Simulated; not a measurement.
Runs of the program on BaO. The structure is cubic, space group Fm-3m (No. 225). The conventional cell has a = 5.500 Å, b = 5.500 Å, c = 5.500 Å, α = 90.00°, β = 90.00°, γ = 90.00°. Ba (site symmetry m-3m) has 6 O at 2.75 Å as nearest neighbours. Around O (site symmetry m-3m) lie 6 Ba at 2.75 Å.

```csv
level,gap on the mesh (eV),pressure (GPa),relaxed volume (Å³/atom)
PBE,2.10,0.0,(b)
BLYP,2.34,0.0,22.56
RPBE,2.32,0.0,22.43
PBEsol,1.84,0.0,20.69
LDA,1.68,0.0,(a)
revPBE,2.27,0.0,22.23
```

Alike in all rows: task relaxation of cell and atoms; potentials or basis all-electron LAPW, scalar-relativistic; no spin polarisation; cell relaxed; k mesh 8 × 8 × 8; smearing fermi-dirac 0.05 eV; basis error allowed 0.001 eV/atom.

Question: Fill in the values left out.

Answer: (a) 20.05; (b) 21.65.

Caveats: spin-orbit coupling is left out, which moves the levels of the heavy elements.

A k mesh can miss the band edges, and the runs leave out spin-orbit coupling on Ba.

Run times: 6 timed runs behind this (inputs of 2 atoms) took 13 to 21 s of wall time each (median 18 s), on one thread of Arm Neoverse V2. The hosts were shared with other jobs. The program was a development build.
